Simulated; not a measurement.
# Calculated gradients around a point defect for PbCl2 with Br replacing Cl

Defect: Br replacing Cl, neutral cell, 48 atoms; a supercell of PbCl2 (space group P2_1/c) built from a Materials Project structure (computed, not necessarily an observed phase), with the ions relaxed around the defect (PBE).

```yaml
crystal:
  lattice:
    - [10.06898, 0.00000, 0.00000]
    - [0.00000, 8.48804, 0.00000]
    - [-0.04886, 0.00000, 15.62550]
  atoms:
    - { symbol: Pb, position: [0.34050, 0.12675, 0.66694] }
    - { symbol: Pb, position: [0.34065, 0.62753, 0.66694] }
    - { symbol: Pb, position: [0.84029, 0.37520, 0.08459] }
    - { symbol: Pb, position: [0.83855, 0.87509, 0.08544] }
    - { symbol: Pb, position: [0.65182, 0.37193, 0.33240] }
    - { symbol: Pb, position: [0.66161, 0.87215, 0.33394] }
    - { symbol: Pb, position: [0.65986, 0.37748, 0.83506] }
    - { symbol: Pb, position: [0.66000, 0.87752, 0.83455] }
    - { symbol: Pb, position: [0.16535, 0.12318, 0.41678] }
    - { symbol: Pb, position: [0.16513, 0.62974, 0.41681] }
    - { symbol: Pb, position: [0.83825, 0.37501, 0.58688] }
    - { symbol: Pb, position: [0.84187, 0.87507, 0.58409] }
    - { symbol: Pb, position: [0.33845, 0.12146, 0.16362] }
    - { symbol: Pb, position: [0.33853, 0.62295, 0.16377] }
    - { symbol: Pb, position: [0.15807, 0.12349, 0.91523] }
    - { symbol: Pb, position: [0.15799, 0.62383, 0.91514] }
    - { symbol: Cl, position: [0.69520, 0.12442, 0.49741] }
    - { symbol: Cl, position: [0.69518, 0.62753, 0.49744] }
    - { symbol: Cl, position: [0.80114, 0.12203, 0.24422] }
    - { symbol: Cl, position: [0.80100, 0.62510, 0.24399] }
    - { symbol: Cl, position: [0.69608, 0.12473, 0.99634] }
    - { symbol: Cl, position: [0.69600, 0.62401, 0.99633] }
    - { symbol: Cl, position: [0.80457, 0.12739, 0.74676] }
    - { symbol: Cl, position: [0.80448, 0.62540, 0.74671] }
    - { symbol: Cl, position: [0.19959, 0.37321, 0.25224] }
    - { symbol: Cl, position: [0.19555, 0.87331, 0.25331] }
    - { symbol: Br, position: [0.94864, 0.37556, 0.40833] }
    - { symbol: Cl, position: [0.95268, 0.87535, 0.41445] }
    - { symbol: Cl, position: [0.04902, 0.12430, 0.08567] }
    - { symbol: Cl, position: [0.04905, 0.62486, 0.08563] }
    - { symbol: Cl, position: [0.45084, 0.12652, 0.83682] }
    - { symbol: Cl, position: [0.45090, 0.62690, 0.83680] }
    - { symbol: Cl, position: [0.54770, 0.37299, 0.16252] }
    - { symbol: Cl, position: [0.54836, 0.87321, 0.16356] }
    - { symbol: Cl, position: [0.95021, 0.37481, 0.91459] }
    - { symbol: Cl, position: [0.95027, 0.87477, 0.91456] }
    - { symbol: Cl, position: [0.45062, 0.12049, 0.33493] }
    - { symbol: Cl, position: [0.45064, 0.62566, 0.33495] }
    - { symbol: Cl, position: [0.05095, 0.12627, 0.58613] }
    - { symbol: Cl, position: [0.05100, 0.62510, 0.58613] }
    - { symbol: Cl, position: [0.30293, 0.37519, 0.00359] }
    - { symbol: Cl, position: [0.30311, 0.87525, 0.00366] }
    - { symbol: Cl, position: [0.30711, 0.37508, 0.50381] }
    - { symbol: Cl, position: [0.30923, 0.87527, 0.50687] }
    - { symbol: Cl, position: [0.19594, 0.37681, 0.75482] }
    - { symbol: Cl, position: [0.19578, 0.87655, 0.75461] }
    - { symbol: Cl, position: [0.54932, 0.37666, 0.66502] }
    - { symbol: Cl, position: [0.54995, 0.87688, 0.66564] }
```

Atoms are numbered from 1 in the order listed; like atoms form one site, named after its first atom.

The defect sits at fractional position (0.9486, 0.3756, 0.4083).

Method: Kohn–Sham DFT, PBE, plane waves and PAW, scalar-relativistic, 420 eV cutoff, Γ-centred 2×2×2 k-points, Fermi–Dirac smearing 0.01 eV.

V_zz is the principal component of the electric field gradient with the largest magnitude, η = (V_xx − V_yy)/V_zz and C_Q = eQV_zz/h.

Moments used: Q(79Br) = 308.7 mb; Q(35Cl) = -81.12 mb. A dash for C_Q marks nuclei without such a moment.

The last gradient column comes from a run on the pure host: its own cell of 24 atoms at the same lattice, PBE, 3×7×2 k-points, ions relaxed with PBE. Small differences can come from the two k-meshes.

Task: List the sites by distance from the defect with their parameters.

Result: The run is not spin-polarised.

```json
{"site": "Br", "atoms alike": "1", "distance (Å)": "0.00", "to the next image (Å)": "8.49", "V_zz (10²¹ V/m²)": "7.96", "η": "0.18", "C_Q (MHz)": "59.4", "V_zz (η) in the pure host": "Cl 3.64 (0.13)"}
{"site": "Pb11", "atoms alike": "1", "distance (Å)": "3.01", "to the next image (Å)": "9.00", "V_zz (10²¹ V/m²)": "6.37", "η": "0.56", "C_Q (MHz)": "–", "V_zz (η) in the pure host": "4.52 (0.63)"}
{"site": "Pb9", "atoms alike": "1", "distance (Å)": "3.06", "to the next image (Å)": "6.71", "V_zz (10²¹ V/m²)": "-5.65", "η": "0.44", "C_Q (MHz)": "–", "V_zz (η) in the pure host": "4.52 (0.63)"}
{"site": "Pb10", "atoms alike": "1", "distance (Å)": "3.07", "to the next image (Å)": "6.70", "V_zz (10²¹ V/m²)": "-5.62", "η": "0.58", "C_Q (MHz)": "–", "V_zz (η) in the pure host": "4.52 (0.63)"}
{"site": "Pb5", "atoms alike": "1", "distance (Å)": "3.21", "to the next image (Å)": "7.18", "V_zz (10²¹ V/m²)": "6.05", "η": "0.63", "C_Q (MHz)": "–", "V_zz (η) in the pure host": "4.53 (0.41)"}
{"site": "Cl25", "atoms alike": "1", "distance (Å)": "3.52", "to the next image (Å)": "7.92", "V_zz (10²¹ V/m²)": "-9.19", "η": "0.26", "C_Q (MHz)": "18.0", "V_zz (η) in the pure host": "-9.17 (0.23)"}
{"site": "Pb8", "atoms alike": "1", "distance (Å)": "8.41", "to the next image (Å)": "8.43", "V_zz (10²¹ V/m²)": "5.17", "η": "0.07", "C_Q (MHz)": "–", "V_zz (η) in the pure host": "4.53 (0.41)"}
{"site": "Cl36", "atoms alike": "1", "distance (Å)": "8.80", "to the next image (Å)": "8.81", "V_zz (10²¹ V/m²)": "3.72", "η": "0.02", "C_Q (MHz)": "-7.30", "V_zz (η) in the pure host": "3.64 (0.13)"}
```

The nearest sites are listed, then the nearest (where missing) and the farthest of each element: 8 of 47 sites, with |V_zz| up to 9.43 on the others.

Against the pure host, among the host's own atoms, the gradient tensor moves most on Pb9 at 3.06 Å, by 5.44 along its most changed direction (V_zz from 4.52 to -5.65, now along another axis); on Cl36, the farthest listed (8.80 Å), it moves by 0.46. On Pb9 and Pb10 the largest value lies along another axis than in the host, so the two V_zz can't be compared directly.

The impurity has 4 Pb at 3.01–3.21 Å.

The defect repeats with the cell of 48 atoms, so it feels its images. Pb8 and Cl36 lie about as near to a second image as to the first, so V_zz and η there (zeros too) aren't those beside a lone defect. Spin–orbit coupling is left out, which by the program's warning shifts gradients at and beside Pb by some per cent, and by up to a factor of two.

The relaxation (8 steps) took 13 min of wall time (38 min of CPU time) and 6.9 GiB at its peak, on 4 threads of Intel Xeon Processor @ 2.50GHz (Skylake/Cascade Lake) (x86_64; 62 cores open to the job, memory cap 8.0 GiB, no GPU), a shared host with a load of 0.9 a core.
